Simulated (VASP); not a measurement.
# YN (Fm-3m) in VASP: settings compared

The runs below take YN through single point, atomic charges, with PBE, r2SCAN0+D4.

All numbers are computed with VASP 6.6.1; they aren't measurements. Logs are shortened: lines on timing, memory, paths and dates and some standing lists are left out, and cuts for length are marked.

### 1 Starting point

The structure is cubic, space group Fm-3m (No. 225). Conventional cell: a = 4.877 Å, b = 4.877 Å, c = 4.877 Å, α = 90.00°, β = 90.00°, γ = 90.00°. Around Y (site symmetry m-3m) lie 6 N at 2.44 Å. N (site symmetry m-3m) has 6 Y at 2.44 Å as nearest neighbours.

### 2 Single point, PBE

Contents of INCAR:

```
SYSTEM = YN
PREC     = Accurate       ! precision mode
ENCUT    = 450            ! plane-wave cutoff, eV
EDIFF    = 1E-6           ! SCF threshold, eV
ISMEAR   = 0              ! smearing method
SIGMA    = 0.02           ! smearing width, eV
LREAL    = .FALSE.        ! projectors in reciprocal space
LASPH    = .TRUE.         ! aspherical terms in the spheres
NELM     = 100            ! most SCF steps
ALGO     = Fast           ! electronic algorithm
ISIF     = 2              ! what is computed and relaxed
LWAVE    = .FALSE.        ! write WAVECAR
LCHARG   = .TRUE.         ! write CHGCAR
GGA      = PE             ! functional
LELF     = .TRUE.         ! ELF
LVHAR    = .TRUE.
```

Contents of KPOINTS:

```
Automatic mesh
0
G
  6 6 6
  0 0 0
```

Contents of POSCAR:

```
YN
1.0
    0.0000000000      2.4385000000      2.4385000000
    2.4385000000      0.0000000000      2.4385000000
    2.4385000000      2.4385000000      0.0000000000
Y N
1 1
Direct
    0.0000000000      0.0000000000      0.0000000000
    0.5000000000      0.5000000000      0.5000000000
```

Potentials or basis: VASP PAW PBE potentials, release 64 (Y_sv_GW, N_GW).

The run is started by

```bash
$ cat potpaw_PBE.64/Y_sv_GW/POTCAR potpaw_PBE.64/N_GW/POTCAR > POTCAR
$ mpirun -np 1 vasp_std > vasp.out
```

OUTCAR:

```text
SYSTEM = YN
   PREC = Accurate
   ENCUT = 450
   EDIFF = 1E-6
   ISMEAR = 0
   LREAL = .FALSE.
   LASPH = .TRUE.
   NELM = 100
   ISIF = 2
   GGA = PE

 ion  position               nearest neighbor table
   1  0.000  0.000  0.000-
   2  0.500  0.500  0.500-

  LATTYP: Found a face centered cubic cell.
 ALAT       =     4.8770000000

  Lattice vectors:

 A1 = (   0.0000000000,   2.4385000000,   2.4385000000)
 A2 = (   2.4385000000,   0.0000000000,   2.4385000000)
 A3 = (   2.4385000000,   2.4385000000,   0.0000000000)

Analysis of symmetry for initial positions (statically):
=====================================================================
 Subroutine PRICEL returns:
 Original cell was already a primitive cell.

 Routine SETGRP: Setting up the symmetry group for a
 face centered cubic supercell.

 Subroutine GETGRP returns: Found 48 space group operations
 (whereof 48 operations were pure point group operations)
 out of a pool of 48 trial point group operations.

The static configuration has the point symmetry O_h .

Analysis of symmetry for dynamics (positions and initial velocities):
=====================================================================
 Subroutine PRICEL returns:
 Original cell was already a primitive cell.

 Routine SETGRP: Setting up the symmetry group for a
 face centered cubic supercell.

 Subroutine GETGRP returns: Found 48 space group operations
 (whereof 48 operations were pure point group operations)
 out of a pool of 48 trial point group operations.

The dynamic configuration has the point symmetry O_h .

 Subroutine INISYM returns: Found 48 space group operations
 (whereof 48 operations are pure point group operations),
 and found     1 'primitive' translations

----------------------------------------------------------------------------------------

                                     Primitive cell

  volume of cell :      29.0000

  direct lattice vectors                    reciprocal lattice vectors
     0.000000000  2.438500000  2.438500000    -0.205044084  0.205044084  0.205044084
     2.438500000  0.000000000  2.438500000     0.205044084 -0.205044084  0.205044084
     2.438500000  2.438500000  0.000000000     0.205044084  0.205044084 -0.205044084

  length of vectors
     3.448559772  3.448559772  3.448559772     0.355146772  0.355146772  0.355146772

  position of ions in fractional coordinates (direct lattice)
     0.000000000  0.000000000  0.000000000
     0.500000000  0.500000000  0.500000000

  ion indices of the primitive-cell ions
   primitive index   ion index
                 1           1
                 2           2

----------------------------------------------------------------------------------------

 KPOINTS: Automatic mesh

Automatic generation of k-mesh.
 Grid dimensions read from file:
 generate k-points for:    6    6    6

 Generating k-lattice:

  Cartesian coordinates                     Fractional coordinates (reciprocal lattice)
    -0.034174014  0.034174014  0.034174014     0.166666667  0.000000000  0.000000000
     0.034174014 -0.034174014  0.034174014     0.000000000  0.166666667  0.000000000
     0.034174014  0.034174014 -0.034174014     0.000000000  0.000000000  0.166666667

  Length of vectors
     0.059191129  0.059191129  0.059191129

  Shift w.r.t. Gamma in fractional coordinates (k-lattice)
     0.000000000  0.000000000  0.000000000

 Subroutine IBZKPT returns following result:
 ===========================================

 Found     16 irreducible k-points:

 Following reciprocal coordinates:
            Coordinates               Weight
  0.000000  0.000000  0.000000      1.000000
  0.166667  0.000000  0.000000      8.000000
  0.333333  0.000000  0.000000      8.000000
  0.500000  0.000000  0.000000      4.000000
  0.166667  0.166667  0.000000      6.000000
  0.333333  0.166667  0.000000     24.000000
[... 8 lines left out ...]
 -0.333333  0.333333  0.166667     24.000000
 -0.333333  0.500000  0.166667     12.000000
   k-points           NKPTS =     16   k-points in BZ     NKDIM =     16   number of bands    NBANDS=     12
   number of dos      NEDOS =    301   number of ions     NIONS =      2
   total plane-waves  NPLWV =  13824
   dimension x,y,z NGX =    24 NGY =   24 NGZ =   24
   dimension x,y,z NGXF=    48 NGYF=   48 NGZF=   48
   ions per type =               1   1
   NGX,Y,Z   is equivalent  to a cutoff of  11.57, 11.57, 11.57 a.u.
   NGXF,Y,Z  is equivalent  to a cutoff of  23.14, 23.14, 23.14 a.u.
 SYSTEM =  YN
   PREC   = accura    normal or accurate (medium, high low for compatibility)
   ISTART =      0    job   : 0-new  1-cont  2-samecut
   ICHARG =      2    charge: 1-file 2-atom 10-const
   ISPIN  =      1    spin polarized calculation?
   LNONCOLLINEAR =      F non collinear calculations
   LSORBIT =      F    spin-orbit coupling
   LASPH  =      T    aspherical Exc in radial PAW
   ENCUT  =  450.0 eV  33.07 Ry    5.75 a.u.   5.96  5.96  5.96*2*pi/ulx,y,z
   NELM   =    100;   NELMIN=  2; NELMDL= -5     # of ELM steps
   EDIFF  = 0.1E-05   stopping-criterion for ELM
   LREAL  =      F    real-space projection
   EDIFFG = 0.1E-04   stopping-criterion for IOM
   NSW    =      0    number of steps for IOM
   IBRION =     -1    ionic relax: 0-MD 1-quasi-New 2-CG
   NFREE  =      0    steps in history (QN), initial steepest desc. (CG)
   ISIF   =      2    stress and relaxation
   ISYM   =      2    0-nonsym 1-usesym 2-fastsym
   POTIM  = 0.5000    time-step for ionic-motion
   TEBEG  =    0.0;   TEEND  =   0.0 temperature during run
   PSTRESS=    0.0 pullay stress
   NELECT =      16.0000    total number of electrons
   NUPDOWN=      -1.0000    fix difference up-down
   EMIN   =  10.00;   EMAX   =-10.00  energy-range for DOS
   EFERMI =   0.00;   METHOD = LEGACY
   ISMEAR =     0;   SIGMA  =   0.02  broadening in eV -4-tet -1-fermi 0-gaus
   EFERMI_NEDOS =   21; number of points for ismear=-14 and -15
   IALGO  =     68    algorithm
   IMIX   =      4    mixing-type and parameters
     AMIX     =   0.40;   BMIX     =  1.00
     AMIX_MAG =   1.60;   BMIX_MAG =  1.00
  volume/ion in A,a.u.               =      14.50        97.85
  Fermi-wavevector in a.u.,A,eV,Ry     =   1.342710  2.537353 24.529520  1.802869
  Thomas-Fermi vector in A             =   2.470842
   LORBIT       =      0    0 simple, 1 ext, 2 COOP (PROOUT), +10 PAW based schemes
   GGA     = PE    functional components
   LHFCALC =     F    Hartree Fock is set to
   AEXX    =    0.0000 exact exchange contribution
   IVDW    =     0    specifies the selected vdW correction
   LEPSILON=     F    determine dielectric tensor
   LRPA    =     F    only Hartree local field effects (RPA)
 non-spin polarized calculation
 RMM-DIIS sequential band-by-band and
 Gauss-broadening in eV      SIGMA  =   0.02
  energy-cutoff  :      450.00
  volume of cell :       29.00
 maximum number of plane-waves:       636
   NGX = 11   NGY = 11   NGZ = 11

 number of electron      16.0000003 magnetization

 Free energy of the ion-electron system (eV)
  ---------------------------------------------------
  ext. energy  EPLUGINS =         0.00000000
  ---------------------------------------------------
  free energy    TOTEN  =       -20.35941544 eV

  energy without entropy =      -20.35941544  energy(sigma->0) =      -20.35941544

 E-fermi :   7.7721     XC(G=0): -11.2667

 val. band max:        7.6918716775   @ k =   0.0000   0.0000   0.0000
 cond. band min:       7.8515060231   @ k =   0.5000   0.5000   0.0000
 fundamental gap:      0.1596343456
 Fermi energy:         7.7721209063

 k-point     1 :       0.0000    0.0000    0.0000
  band No.  band energies     occupation
      1     -33.0839      2.00000
      2     -12.7437      2.00000
      3     -12.7437      2.00000
      4     -12.7437      2.00000
      5      -5.2184      2.00000
      6       7.6919      2.00000
      7       7.6919      2.00000
      8       7.6919      2.00000
      9      10.8290      0.00000
     10      10.8290      0.00000
     11      10.8290      0.00000
     12      11.9230      0.00000

 k-point     2 :       0.1667    0.0000    0.0000
  band No.  band energies     occupation
      1     -33.0534      2.00000
      2     -13.0678      2.00000
      3     -12.7656      2.00000
      4     -12.7656      2.00000
      5      -4.7650      2.00000
      6       6.2746      2.00000
      7       6.8920      2.00000
      8       6.8920      2.00000
      9      11.0322      0.00000
     10      11.4772      0.00000
     11      11.4772      0.00000
     12      13.2878      0.00000

 k-point     3 :       0.3333    0.0000    0.0000
  band No.  band energies     occupation
      1     -32.9912      2.00000
      2     -13.6409      2.00000
      3     -12.8081      2.00000
      4     -12.8081      2.00000
      5      -3.8895      2.00000
      6       4.3887      2.00000
      7       5.8296      2.00000
      8       5.8296      2.00000
      9      11.9697      0.00000
     10      13.0148      0.00000
     11      13.0148      0.00000
     12      14.9633      0.00000
[... 166 lines left out ...]
 k-point    15 :      -0.3333    0.3333    0.1667
  band No.  band energies     occupation
      1     -32.9305      2.00000
      2     -13.5701      2.00000
      3     -13.2269      2.00000
      4     -13.0024      2.00000
      5      -4.1037      2.00000
      6       4.9635      2.00000
      7       5.9951      2.00000
      8       6.0139      2.00000
      9      11.8950      0.00000
     10      12.0978      0.00000
     11      15.0518      0.00000
     12      15.4932      0.00000

 k-point    16 :      -0.3333    0.5000    0.1667
  band No.  band energies     occupation
      1     -32.9207      2.00000
      2     -13.4842      2.00000
      3     -13.2168      2.00000
      4     -13.1450      2.00000
      5      -4.4393      2.00000
      6       5.9208      2.00000
      7       6.1259      2.00000
      8       6.3385      2.00000
      9      10.0923      0.00000
     10      13.3841      0.00000
     11      14.9899      0.00000
     12      16.1580      0.00000

------------------------ aborting loop because EDIFF is reached ----------------------------------------

  FORCE on cell =-STRESS in cart. coord.  units (eV):
  Direction    XX          YY          ZZ          XY          YZ          ZX
  --------------------------------------------------------------------------------------
  -------------------------------------------------------------------------------------
  Total        0.2530944      0.2530944      0.2530944      0.0000000      0.0000000      0.0000000
  in kB       13.9828234     13.9828234     13.9828234      0.0000000      0.0000000      0.0000000
  external PRESSURE =      13.9828234 kB  Pullay stress =       0.0000000 kB

 VOLUME and BASIS-vectors are now :
 -----------------------------------------------------------------------------
  energy-cutoff  :      450.00
  volume of cell :       29.00
      direct lattice vectors                 reciprocal lattice vectors
     0.000000000  2.438500000  2.438500000    -0.205044084  0.205044084  0.205044084
     2.438500000  0.000000000  2.438500000     0.205044084 -0.205044084  0.205044084
     2.438500000  2.438500000  0.000000000     0.205044084  0.205044084 -0.205044084

 POSITION                                       TOTAL-FORCE (eV/Angst)
 -----------------------------------------------------------------------------------
      0.00000      0.00000      0.00000         0.000000      0.000000     -0.000000
      2.43850      2.43850      2.43850        -0.000000     -0.000000      0.000000
 -----------------------------------------------------------------------------------
    total drift:                                0.000000     -0.000000     -0.000000

  FREE ENERGIE OF THE ION-ELECTRON SYSTEM (eV)
  ---------------------------------------------------
  free  energy   TOTEN  =       -20.3594154396 eV

  energy  without entropy=      -20.3594154396  energy(sigma->0) =      -20.35941544
```

Run time: 8.4 s. Hardware: 1 thread of Intel Xeon 6975P-C (Granite Rapids), shared host; peak memory 0.13 GiB.

Results:

```
Free energy            : -20.3594 eV
Band gap on the k mesh : 0.16 eV, indirect (least direct gap 0.55 eV)
```

Caveat: the cutoff is under 1.25 times the usual one of these potentials, so pressure, stress and relaxed cells hold a basis-set (Pulay) error. Expect the measured gap to be larger: semilocal functionals such as PBE lack the derivative discontinuity.

[end of part 1 of 2]
